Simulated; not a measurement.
Crystal: PbO (Litharge).

```xyz
4
Lattice="3.9900 0.0000 0.0000 0.0000 3.9900 0.0000 0.0000 0.0000 5.0100" Properties=species:S:1:pos:R:3 pbc="T T T"
Pb    1.9950    0.0000    3.8076
Pb    0.0000    1.9950    1.2024
O     1.9950    1.9950    0.0000
O     0.0000    0.0000    0.0000
```

Base run:

| Property | Result |
| --- | --- |
| Program | unnamed code |
| Functional | r2SCAN |
| Potentials or basis | all-electron LAPW, scalar-relativistic |
| Cutoff | 294 eV |
| Density cutoff | 1176 eV |
| Basis error allowed | 0.002 eV/atom |
| k mesh | 7 × 7 × 6 |
| Occupations | fermi-dirac, width 0.05 eV |
| Spin | no spin polarisation |

Its results: band gap on the k mesh 1.71 eV, indirect (least direct gap 2.80 eV); pressure -0.3 GPa; largest force 0.400 eV/Å.

**Question.** The run is repeated on the same cell with these changes: functional from r2SCAN to PBEsol. What comes out?

**Answer.** Band gap on the k mesh 1.36 eV, indirect (least direct gap 2.30 eV); pressure -0.9 GPa; largest force 0.326 eV/Å.

r2SCAN gives the wider gap, since meta-GGAs in the generalised Kohn-Sham scheme recover part of the derivative discontinuity.

Caveats: spin-orbit coupling is left out, which as a rule narrows the gap of such compounds by several tenths of an eV; the mesh misses the band edges, which the band path finds closer together.

Not every run made on this cell is shown here.

Wall times with 4 atoms in the input: PBEsol band structure, 34 s; r2SCAN band structure, 35 s. They ran on 2 threads of Arm Neoverse V2. Launch command: `dft run input.yaml --threads 2 --pin off --max-ram 6144MiB --backend cpu --events-out ev --progress --plain --runs-dir out`. This isn't a like-for-like benchmark. The hosts were shared, so the times are rough. The program was a development build.
